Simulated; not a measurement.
# Cu2WS4: the cost of one run

Program: an electronic-structure code. Level of theory: DFT PBE+D3(BJ), scalar-relativistic, plane waves, PAW. These are calculated values, not measurements.

40 further runs of the same task are left out: 1 that didn't finish, 39 set aside as unsound or not needed.

## 1. The structure to begin with

The structure is tetragonal, space group P-42m (No. 111). Conventional cell: a = 5.379 Å, b = 5.379 Å, c = 5.066 Å, α = 90.00°, β = 90.00°, γ = 90.00°. Cu (site symmetry 222) is surrounded by 4 S at 2.30 Å. W (site symmetry -42m) is surrounded by 4 S at 2.24 Å. S (site symmetry m) is surrounded by 1 W at 2.24 Å and 2 Cu at 2.30 Å.

As a file:

```xyz
7
Lattice="5.3792 0.0000 0.0000 0.0000 5.3792 0.0000 0.0000 0.0000 5.0661" Properties=species:S:1:pos:R:3 pbc="T T T"
Cu    0.0000    2.6896    0.0000
Cu    2.6896    0.0000    0.0000
W     0.0000    0.0000    0.0000
S     1.2933    4.0859    1.2993
S     4.0859    4.0859    3.7669
S     1.2933    1.2933    3.7669
S     4.0859    1.2933    1.2993
```

It goes back to an entry of the Materials Project, which need not be the stable form.

This cell was relaxed beforehand with the same method: volume 20.94 Å³/atom, gap on the mesh 1.24 eV.

## 2. The scan

Atoms count from 1 in the order of the input.

The energy is mapped over a free internal coordinate and the cell.

First coordinate, shift of S4 along [-1 1 0], its symmetry partners moved as symmetry demands (measured in the relaxed cell): 9 values from −0.269 Å. Second coordinate, volume per atom at fixed shape: 9 values from 19.27 to 22.62 Å³.

Nothing else is relaxed (all other coordinates fixed). Energies count from the relaxed crystal. Points are written as (first, second).

## 3. The run at (0.067 Å, 19.27 Å³)

The input, input.yaml:

```yaml
crystal:
  lattice:
    - [5.2317019369, 0.0, 0.0]
    - [0.0, 5.2317019369, 0.0]
    - [0.0, 0.0, 4.9272387842]
  atoms:
    - { symbol: Cu, position: [0.0, 0.5, 0.0] }
    - { symbol: Cu, position: [0.5, 0.0, 0.0] }
    - { symbol: W, position: [0.0, 0.0, 0.0] }
    - { symbol: S, position: [0.231574089, 0.768425911, 0.2564612487] }
    - { symbol: S, position: [0.768425911, 0.768425911, 0.7435387513] }
    - { symbol: S, position: [0.231574089, 0.231574089, 0.7435387513] }
    - { symbol: S, position: [0.768425911, 0.231574089, 0.2564612487] }
basis:
  ecutwfc: 520.0
kpoints:
  mp_grid: { grid: [6, 6, 6] }
hamiltonian:
  xc: pbe
  dispersion: d3bj
scf:
  occupations: { method: gaussian, width: 0.05 }
output:
  forces: true
  stress: true
  eigenvalues: true
```

Started as:

```
$ dft run input.yaml --threads 4 --pin off --max-ram 8192MiB --backend cpu --events-out ev --progress --plain --runs-dir out
```

Q: Estimate wall time and peak memory on 4 threads of Arm Neoverse V2, shared host.

About 7.1 s, with a peak of 0.61 GiB.
